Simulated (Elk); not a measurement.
Files that Elk wrote for CrSe2, in atomic units. Computed with Elk 11.2.3 with local patches, DFT, PBE, all-electron APW+lo, Dirac cores, scalar-relativistic bands.

```xyz
3
Lattice="2.9962 -1.7289 0.0000 2.9962 1.7289 0.0000 -0.9537 0.0000 11.7376" Properties=species:S:1:pos:R:3 pbc="T T T"
Cr    0.0000    0.0000    0.0000
Se    3.9939    0.0000    1.4912
Se    1.0447    0.0000   10.2464
```

The cell is the one relaxed in the Materials Project (mp-1061769), not relaxed further here; entries there can be hypothetical.

The runs use a Γ-centred 10×10×3 k mesh, Fermi–Dirac smearing of 0.0272 eV, R·Kmax = 8 on the mean sphere radius, lmax = 10, spin-polarised from start moments Cr1 up, ending with a cell moment of 2.16 μB; no run of a second program bears this one out, and levels, gaps and moments can depend on Elk's basis and start.

LSJ.OUT

```
Expectation values are computed only over the muffin-tin
Species : 1 (Cr)
 atom : 1
  L :   0.1573504320E-20 -0.1426709731E-04 -0.1663725174E-15
  S :    0.000000000       0.000000000       1.179409060    
  J :   0.1573504320E-20 -0.1426709731E-04   1.179409060    
Species : 2 (Se)
 atom : 1
  L :  -0.1193208034E-21  0.1264058617E-05  0.1139788710E-18
  S :    0.000000000       0.000000000     -0.7976262375E-01
  J :  -0.1193208034E-21  0.1264058617E-05 -0.7976262375E-01
 atom : 2
  L :  -0.1232499113E-21  0.1264058617E-05  0.1038144756E-18
  S :    0.000000000       0.000000000     -0.7976262375E-01
  J :  -0.1232499113E-21  0.1264058617E-05 -0.7976262375E-01
```

EFG.OUT

```
(electric field gradient tensor is in Cartesian coordinates)
Species :    1 (Cr), atom :    1
 EFG tensor :
 -0.1207877822     -0.8049845607E-17  0.3938781158E-02
 -0.8049845607E-17 -0.1160908141     -0.9009184897E-17
  0.3938781158E-02 -0.9009184897E-17  0.2368785963    
 trace :   0.1471045508E-14
 eigenvalues :
 -0.1208311525     -0.1160908141      0.2369219667    
Species :    2 (Se), atom :    1
 EFG tensor :
 -0.6722925233     -0.8865447915E-17  0.7527903558E-02
 -0.8865447915E-17 -0.6656754091     -0.1973953298E-16
  0.7527903558E-02 -0.1973953298E-16   1.337967932    
 trace :  -0.1776356839E-14
 eigenvalues :
 -0.6723207129     -0.6656754091       1.337996122    
Species :    2 (Se), atom :    2
 EFG tensor :
 -0.6722925233     -0.1175406408E-16  0.7527903558E-02
 -0.1175406408E-16 -0.6656754091      0.1053044676E-16
  0.7527903558E-02  0.1053044676E-16   1.337967932    
 trace :   0.8659739592E-14
 eigenvalues :
 -0.6723207129     -0.6656754091       1.337996122
```

LINENGY.OUT

```
Species : 1 (Cr), atom : 1
 APW functions :
  l = 0, energy derivative = 0 :   0.1500000000    
  l = 1, energy derivative = 0 :   0.1500000000    
  l = 2, energy derivative = 0 :   0.1500000000    
  l = 3, energy derivative = 0 :   0.1500000000    
  l = 4, energy derivative = 0 :   0.1500000000    
  l = 5, energy derivative = 0 :   0.1500000000    
  l = 6, energy derivative = 0 :   0.1500000000    
  l = 7, energy derivative = 0 :   0.1500000000    
  l = 8, energy derivative = 0 :   0.1500000000    
  l = 9, energy derivative = 0 :   0.1500000000    
  l = 10, energy derivative = 0 :   0.1500000000    
 local-orbital functions :
  l.o. = 1, l = 0, energy derivative = 0 :   0.1500000000    
  l.o. = 1, l = 0, energy derivative = 1 :   0.1500000000    
  l.o. = 2, l = 1, energy derivative = 0 :   0.1500000000    
  l.o. = 2, l = 1, energy derivative = 1 :   0.1500000000    
  l.o. = 3, l = 2, energy derivative = 0 :   0.1500000000    
  l.o. = 3, l = 2, energy derivative = 1 :   0.1500000000    
  l.o. = 4, l = 0, energy derivative = 0 :   0.1500000000    
  l.o. = 4, l = 0, energy derivative = 0 :   -2.612455958    
  l.o. = 5, l = 1, energy derivative = 0 :   0.1500000000    
  l.o. = 5, l = 1, energy derivative = 0 :   -1.556724350    
  l.o. = 6, l = 2, energy derivative = 0 :   0.1500000000    
  l.o. = 6, l = 2, energy derivative = 0 :   0.8185633299E-01
  l.o. = 7, l = 2, energy derivative = 0 :   0.1500000000    
  l.o. = 7, l = 2, energy derivative = 1 :   0.1500000000    
  l.o. = 7, l = 2, energy derivative = 2 :   0.1500000000    
Species : 2 (Se), atom : 1
 APW functions :
  l = 0, energy derivative = 0 :   0.1500000000    
  l = 1, energy derivative = 0 :   0.1500000000    
  l = 2, energy derivative = 0 :   0.1500000000    
  l = 3, energy derivative = 0 :   0.1500000000    
  l = 4, energy derivative = 0 :   0.1500000000    
  l = 5, energy derivative = 0 :   0.1500000000    
  l = 6, energy derivative = 0 :   0.1500000000    
  l = 7, energy derivative = 0 :   0.1500000000    
  l = 8, energy derivative = 0 :   0.1500000000    
  l = 9, energy derivative = 0 :   0.1500000000    
  l = 10, energy derivative = 0 :   0.1500000000    
 local-orbital functions :
  l.o. = 1, l = 0, energy derivative = 0 :   0.1500000000    
  l.o. = 1, l = 0, energy derivative = 1 :   0.1500000000    
  l.o. = 2, l = 1, energy derivative = 0 :   0.1500000000    
  l.o. = 2, l = 1, energy derivative = 1 :   0.1500000000    
  l.o. = 3, l = 2, energy derivative = 0 :   0.1500000000    
  l.o. = 3, l = 2, energy derivative = 1 :   0.1500000000    
  l.o. = 4, l = 2, energy derivative = 0 :   0.1500000000    
  l.o. = 4, l = 2, energy derivative = 0 :   -1.727773947    
  l.o. = 5, l = 0, energy derivative = 0 :   0.1500000000    
  l.o. = 5, l = 0, energy derivative = 0 :  -0.1720773809    
  l.o. = 6, l = 2, energy derivative = 0 :   0.1500000000    
  l.o. = 6, l = 2, energy derivative = 1 :   0.1500000000    
  l.o. = 6, l = 2, energy derivative = 2 :   0.1500000000    
Species : 2 (Se), atom : 2
 APW functions :
  l = 0, energy derivative = 0 :   0.1500000000    
  l = 1, energy derivative = 0 :   0.1500000000    
  l = 2, energy derivative = 0 :   0.1500000000    
  l = 3, energy derivative = 0 :   0.1500000000    
  l = 4, energy derivative = 0 :   0.1500000000    
  l = 5, energy derivative = 0 :   0.1500000000    
  l = 6, energy derivative = 0 :   0.1500000000    
  l = 7, energy derivative = 0 :   0.1500000000    
  l = 8, energy derivative = 0 :   0.1500000000    
  l = 9, energy derivative = 0 :   0.1500000000    
  l = 10, energy derivative = 0 :   0.1500000000    
 local-orbital functions :
  l.o. = 1, l = 0, energy derivative = 0 :   0.1500000000    
  l.o. = 1, l = 0, energy derivative = 1 :   0.1500000000    
  l.o. = 2, l = 1, energy derivative = 0 :   0.1500000000    
  l.o. = 2, l = 1, energy derivative = 1 :   0.1500000000    
  l.o. = 3, l = 2, energy derivative = 0 :   0.1500000000    
  l.o. = 3, l = 2, energy derivative = 1 :   0.1500000000    
  l.o. = 4, l = 2, energy derivative = 0 :   0.1500000000    
  l.o. = 4, l = 2, energy derivative = 0 :   -1.727773947    
  l.o. = 5, l = 0, energy derivative = 0 :   0.1500000000    
  l.o. = 5, l = 0, energy derivative = 0 :  -0.1720773809    
  l.o. = 6, l = 2, energy derivative = 0 :   0.1500000000    
  l.o. = 6, l = 2, energy derivative = 1 :   0.1500000000    
  l.o. = 6, l = 2, energy derivative = 2 :   0.1500000000
```

Question: Convert the first atom's largest eigenvalue in EFG.OUT to Vzz in SI units.

Answer: Elk prints second derivatives of an electron's potential energy, so Vzz = −(0.2369) × 9.7174×10²¹ V/m² = -2.30×10²¹ V/m².

The Elk run behind this (3 atoms in its input) took 16 min of wall time on one thread (processor not recorded).
